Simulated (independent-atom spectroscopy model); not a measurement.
Simulated survey. Each area is atoms × Dirac-Hartree-Slater cross section × dipole angular factor (unpolarised light) × TPP-2M mean free path, with flat transmission and tabulated elemental binding energies, so there are no chemical shifts. The TPP-2M gap parameter is set to 0, which shortens the paths if the solid is an insulator. At this photon energy non-dipole terms are ignored and TPP-2M is extrapolated. Listed are full shells bound by more than 14 eV, with kinetic energy above 150 eV and area above 1 % of the strongest (a doublet is listed only if both partners pass the cuts on binding and kinetic energy, and then whole if its stronger partner passes 1 %); Auger lines and the 2s levels of N, O and F are left out, and shallow levels are bands in real solids. Conditions: photon energy 2984.3 eV, 54.7° between source and analyser; density 4.918 g/cm³.

Problem. Which composition gives this spectrum?

```
binding energy (eV)  relative intensity
               20.1                 3.2
               21.6                 1.7
               23.9                 2.2
               24.9                 1.6
               38.9                 2.4
               83.6                 6.6
              134.2                 8.5
              136.0                 5.9
              137.1                 2.3
              270.0                25.6
              280.3                13.6
              358.7                15.0
              484.9                15.8
              493.2                11.1
              532.0                 3.6
              714.6                20.2
              756.5                10.5
              884.7                 8.4
             1940.0               100.0
             2007.0                50.6
             2216.0                29.7
```

In this model the signal per atom, relative to the largest, is 1.00 for the peak at 1940.0, 0.606 for the peak at 714.6, 0.109 for the peak at 532.0.

A. Sr₃Sn₂O₇
B. Sr₂SnO
C. Sr₃SnO
D. Sr₂SnO₄

Solution. C. Assignments: 20.1 Sr 4p3/2, 21.6 Sr 4p1/2, 23.9 Sn 4d5/2, 24.9 Sn 4d3/2, 38.9 Sr 4s, 83.6 Sn 4p, 134.2 Sr 3d5/2, 136.0 Sr 3d3/2, 137.1 Sn 4s, 270.0 Sr 3p3/2, 280.3 Sr 3p1/2, 358.7 Sr 3s, 484.9 Sn 3d5/2, 493.2 Sn 3d3/2, 532.0 O 1s, 714.6 Sn 3p3/2, 756.5 Sn 3p1/2, 884.7 Sn 3s, 1940.0 Sr 2p3/2, 2007.0 Sr 2p1/2, 2216.0 Sr 2s. Intensity over signal per atom gives Sr 100.0/1.00 ≈ 100, Sn 20.2/0.606 ≈ 33, O 3.6/0.109 ≈ 33, in the ratio 3 : 1 : 1.
